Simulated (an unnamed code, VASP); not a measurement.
**InAs in two plane-wave programs**

One calculation is typed for both programs; each brings its own data sets. How far apart do they land? The structure shown is the end of the unnamed-code relaxation below.

Calculated with the unnamed code; plane waves, with VASP 6.6.1 beside it; r2SCAN.

## Step 1: The structure

Symmetry: Imm2, No. 44, orthorhombic system. Conventional cell: a = 4.319 Å, b = 4.406 Å, c = 6.042 Å, α = 90.00°, β = 90.00°, γ = 90.00°. As has 4 In at 2.65 to 2.66 Å nearest. Nearest to In lie 4 As at 2.65 to 2.66 Å. Farther neighbours are not listed.

## Step 2: unnamed code: relaxation, r2SCAN

The unnamed code runs on its PAW soft_1 files.

This run makes the geometry at which the two programs are then compared.

Contents of input.yaml:

```yaml
crystal:
  lattice:
    - [0.0306682279, 3.0846234164, 3.0376552722]
    - [3.0846234164, 0.0306682279, 3.0376552722]
    - [3.1152916442, 3.1152916442, -1.0e-10]
  atoms:
    - { symbol: As, position: [0.7508019853, 0.7508019853, 0.7491832523] }
    - { symbol: In, position: [-0.0008019853, -0.0008019853, 0.0008167477] }
  conventional_axes: [[0, 0, 1], [1, -1, 0], [1, 1, -1]]
kpoints:
  mp_grid: { grid: [12, 12, 12], shift: [0.5, 0.5, 0.5] }
hamiltonian:
  xc: r2scan
  pseudopotentials: { kind: paw, paw: { folder: soft_1 } }
scf:
  occupations: { method: gaussian, width: 0.01 }
output:
  forces: true
  stress: true
  eigenvalues: true
relax:
  adjacent_minimum: "off"
  f_tol: 0.001
  max_steps: 60
  cell: { stress_tol: 0.01, fix: [a, angles] }
```

Command:

```console
$ dft run input.yaml --threads 4 --pin off --max-ram 10240MiB --backend cpu --events-out ev --progress --plain --runs-dir out
```

Numbers of over 12 decimals in the logs are rounded to 6 here.

The program printed:

```text
Engine: dft, x86_64-unknown-linux-gnu
Pseudopotentials: kind: paw
Pseudopotential: As, paw, valence charge 15, recommended cutoff 500 eV (meta_gga), soft_1/As.paw
Pseudopotential: In, paw, valence charge 13, recommended cutoff 500 eV (meta_gga), soft_1/In.paw
Functional definition: r2SCAN
  parameter k0 = 0.174
  parameter k1 = 0.065
  parameter a1 = 4.9479
  exchange = r2scan_x(k0 = k0, k1 = k1, a1 = a1)
  correlation = r2scan_c
Crystal: 2 atoms, lattice volume = 57.800 Å³
Basis set: ecut = 500 eV, 1453 PW (Γ), exchange–correlation on 128×128×144 points (64 copies of the dense FFT grid, shifted against one another)
Bands: 18, of which v1, the nominal top of the filled ones, is band 14 counted from 1 (13 counted from 0)
Symmetry: 2 space group operations
Space group: Cm (ITA 8), of the structure as read, at distance tolerance 3.9e-5 Å
k-points: 468 of 1728 (time reversal used)
Non-local potential: As, projectors of the file, l = 0: 2, l = 1: 2, l = 2: 3, l = 3: 1
Non-local potential: In, projectors of the file, l = 0: 2, l = 1: 2, l = 2: 2, l = 3: 1
PAW form: soft (Blöchl's): semilocal exchange-correlation on the pseudo side does not see the compensation charge
PAW frozen core: As, regenerated for the run's functional (the file was generated under x = pbe(κ = 0.804, μ = 0.219515), c = pbe(β = 0.066725))
PAW frozen core: In, regenerated for the run's functional (the file was generated under x = pbe(κ = 0.804, μ = 0.219515), c = pbe(β = 0.066725))
PAW one-centre angular grid: As, 590 points (default); XC on 160 Gauss nodes
PAW one-centre angular grid: In, 590 points (default); XC on 160 Gauss nodes
Initial density: superposition of atomic densities (chi_scale 0.1, normalization cell, long waves kept (reshape's long-wave potential 0.00 eV rms))
Initial wavefunctions: pseudopotential atomic-orbital guess
Functional: x = r2scan, c = r2scan; τ floored in thin density (d = 2e-4 eV/Å³)
iter 1 solved again at ethr=1.61e-3 eV; its pass at ethr=3.10e-3 eV (dr2=4.52e-1 eV) is discarded
SCF iter   1: F=—  HF=-10477.232679 eV  |F-HF|=—  |Δ(HF+E_count)|=         —  Δρ=3.14e-2  dr2=4.56e-1  dr2_τ=1.01e-2  ethr=1.61e-3  ⟨swp⟩=1.0  Hψ=54454  notcnv=0
preconditioner: auto → none  [insulator: Δε(μ)=0.491 eV  Ē_g=15.379 eV  σ=0.010 eV  W_gap=1.00  n_scr=14 (ndim 8)  ℏωp=20.7 eV  f_vac=0.016  D(μ)=0.00/eV (n_scr^D=0)  ε∞_Penn≈2.8]
SCF iter   2: F=—  HF=-10477.237574 eV  |F-HF|=—  |Δ(HF+E_count)|=   4.90e-3  Δρ=1.46e-2  dr2=8.40e-2  dr2_τ=1.07e-3  ethr=1.61e-3  ⟨swp⟩=2.0  Hψ=11207  notcnv=0
SCF iter   3: F=—  HF=-10477.246524 eV  |F-HF|=—  |Δ(HF+E_count)|=   8.95e-3  Δρ=2.52e-3  dr2=6.32e-3  dr2_τ=1.62e-4  ethr=3.00e-4  ⟨swp⟩=2.2  Hψ=17029  notcnv=0
SCF iter   4: F=—  HF=-10477.243823 eV  |F-HF|=—  |Δ(HF+E_count)|=   2.70e-3  Δρ=7.32e-4  dr2=2.02e-4  dr2_τ=6.14e-6  ethr=2.26e-5  ⟨swp⟩=3.0  Hψ=18674  notcnv=0
SCF iter   5: F=—  HF=-10477.243834 eV  |F-HF|=—  |Δ(HF+E_count)|=   1.12e-5  Δρ=2.34e-4  dr2=1.03e-5  dr2_τ=4.14e-7  ethr=7.21e-7  ⟨swp⟩=2.0  Hψ=14506  notcnv=0
SCF iter   6: F=—  HF=-10477.243841 eV  |F-HF|=—  |Δ(HF+E_count)|=   6.77e-6  Δρ=5.94e-5  dr2=9.12e-7  dr2_τ=2.72e-8  ethr=3.67e-8  ⟨swp⟩=2.0  Hψ=12661  notcnv=0
SCF iter   7: F=-10477.243841 eV  HF=-10477.243841 eV  |F-HF|=1.18e-9  |Δ(HF+E_count)|=   2.93e-7  Δρ=3.63e-6  dr2=9.84e-9  dr2_τ=1.32e-10  ethr=3.57e-10  ⟨swp⟩=6.3  Hψ=39475  notcnv=0
SCF 1 converged in 7 iterations: F = -10477.243841 eV  dr2 = 9.84e-9
  greatest PAW one-centre occupation: 0.999 electrons in one spin orbital (limit 2), on the As atom at site 0 (counted from 0), in its partial waves of l = 2
relax step   1: F+E_penalty+E_count = -10477.24384146 eV  Δ(F+E_penalty+E_count) = +0.000e0 eV  max|allowed force component| = 6.514e-2 eV/Å  Δτ_max = 0.0000 Å  P = -0.784 GPa  Ω = 57.800 Å³  fix = [a, alpha, beta, gamma]  reactions: a -1.891 GPa; beta +0.005 GPa/rad  (7 SCF iters, dr2 threshold 1.00e-7 eV, accepted)
[...]
relax step   2: F+E_penalty+E_count = -10477.24437992 eV  Δ(F+E_penalty+E_count) = -5.385e-4 eV  max|allowed force component| = 4.564e-2 eV/Å  Δτ_max = 0.0091 Å  P = -0.382 GPa  Ω = 57.353 Å³  energy of the carried Pulay correction = +3.040e-5 eV  fix = [a, alpha, beta, gamma]  reactions: a -1.318 GPa; beta +0.005 GPa/rad  (6 SCF iters, dr2 threshold 2.00e-7 eV, accepted)
[...]
relax step   3: F+E_penalty+E_count = -10477.24459471 eV  Δ(F+E_penalty+E_count) = -2.148e-4 eV  max|allowed force component| = 1.147e-3 eV/Å  Δτ_max = 0.0040 Å  P = -0.501 GPa  Ω = 57.484 Å³  energy of the carried Pulay correction = +2.149e-5 eV  fix = [a, alpha, beta, gamma]  reactions: a -1.498 GPa; beta +0.005 GPa/rad  (5 SCF iters, dr2 threshold 1.30e-7 eV, accepted)
[...]
relax step   4: F+E_penalty+E_count = -10477.24459655 eV  Δ(F+E_penalty+E_count) = -1.839e-6 eV  max|allowed force component| = 2.035e-4 eV/Å  Δτ_max = 0.0002 Å  P = -0.496 GPa  Ω = 57.479 Å³  energy of the carried Pulay correction = +2.182e-5 eV  fix = [a, alpha, beta, gamma]  reactions: a -1.494 GPa; beta +0.005 GPa/rad  (5 SCF iters, dr2 threshold 5.21e-10 eV, accepted)
[...]
relax step   5: F+E_penalty+E_count = -10477.24457500 eV  Δ(F+E_penalty+E_count) = +2.155e-5 eV  max|allowed force component| = 2.031e-4 eV/Å  Δτ_max = 0.0000 Å  P = -0.497 GPa  Ω = 57.479 Å³  fix = [a, alpha, beta, gamma]  reactions: a -1.494 GPa; beta +0.005 GPa/rad  stress off target by 4.69e-3 GPa on what of the cell is left free  SCF on the basis re-selected at this cell (its energy is not comparable with the rows above)  (5 SCF iters)
basis re-selected at this cell: Δ(F+E_penalty+E_count) = +2.155e-5 eV, ΔP = -0.000 GPa vs the last step (what re-selecting the basis moved, of the pressure what is left beyond the Pulay correction that the steps carried, after the strain that the cell walked since its last selection, with what the two solves' SCF thresholds leave and, on support functions, any second-order correction that the steps lacked; it is no m [...]
SCF converged after 5 iterations
Free energy (F): -10477.244575 eV
Harris-Foulkes:  -10477.244575 eV  (|F-HF|=3.64e-12)
Internal energy: -10477.244575 eV  (E = F + TS)
E sigma→0 (E₀):  -10477.244575 eV
Fermi energy:    7.204452 eV
--- Per-component energies (eV) ---
  E_band       = -347.538807
  E_kinetic    = 315.505336
  E_local      = -3531.423076  (includes V_loc(G=0)·N_el)
  E_nonlocal   = -65.680050
  E_hartree    = 1753.770421
  E_xc         = -197.207744
  E_vxc        = -172.298036  (∫ρ·V_xc dr)
  E_paw        = -6260.890353  (= ΣΔE_a)
  E_vpaw       = -411.818200  (= ΣTr[D̂ρ^β])
  E_aug_tail   = -0.000050  (compensation charges beyond the density's cutoff)
  E_vtau       = 10.634416  (kinetic-family band-sum trace: ∫τ·v_τ [+ j·A + Jᵃ·Aᵃ] dr)
  E_ewald      = -2490.827215
  E_core_change = -0.491845  (= ΣΔE_core)
  E_smearing   = -0.000000  (= −TS)
  E_closure    = -0.000000  (closes the sum)
  Σ components = -10477.244575   (vs F -10477.244575, Δ=0.00e0)
--- Forces (eV/Å), atoms counted from 1 ---
  atom   1  As     0.00000013     0.00000013     0.00020334
  atom   2  In    -0.00000030    -0.00000030    -0.00020292
  max |Σ_I F_I| component: 4.25e-7 eV/Å
--- Stress (GPa, compression-positive) ---
       -0.744772      -0.749462      -0.003487
       -0.749462      -0.744772      -0.003487
       -0.003487      -0.003487      -0.000839
  P = ⅓ Tr σ = -0.4968 GPa (-4.968 kbar)
--- Band table (eV; the first three rows and the last of 468) ---
  k-point 0: bands = [... 10 lower, -5.0873, 6.3314, 6.9276, 6.9409, 7.4680, 11.1284, 11.2030, 11.3429]
  k-point 1: bands = [... 10 lower, -4.9968, 5.4060, 6.7095, 6.8893, 8.1658, 11.1436, 11.4225, 11.5070]
  k-point 2: bands = [... 10 lower, -4.7776, 4.2230, 6.4185, 6.6916, 8.6111, 11.5354, 11.6732, 11.8953]
  k-point 467: bands = [... 10 lower, -3.6760, 1.2794, 5.4953, 5.9611, 8.7537, 11.7833, 12.2344, 14.3287]
--- Relaxed structure (4 steps of the walk, 4 accepted, 1 SCFs on fresh bases) ---
  F+E_penalty+E_count = -10477.24457500 eV   max|allowed force component| = 2.031e-4 eV/Å   (the final SCF, on the basis selected at the relaxed cell)
  cell:  # Å, volume = 57.4787 Å³
    - [0.030684, 3.084608, 3.020786]
    - [3.084608, 0.030684, 3.020786]
    - [3.1152916442, 3.1152916442, -1.0000709671872956e-10]
  atoms:
    - { symbol: As, position: [0.751598, 0.751598, 0.748386] }
    - { symbol: In, position: [-0.00159844, -0.00159844, 0.00161444] }
```

It took 43 s on 4 threads of AMD EPYC 9B45 (Zen 5), shared host; peak memory 1.1 GiB.

The column dr2 measures how far the density is from self-consistency, as an energy; F and HF (Harris–Foulkes) agree once it is small.

(Part 1 of 3 ends here.)

[Lines on the potential files, build, host, timing and source positions are cut from VASP's logs without a mark.]

[Logs are printed without paths, hosts, clocks, repeated set-up lines and the standing remarks that a program may print on its own settings, such as how far it seeks lower states.]

[Hosts, paths, dates, database ids (printed as entryN), source tags and the programs' standing remarks are cut or masked in the printed files.]

[VASP runs that did not converge can be left out without a line of their own.]
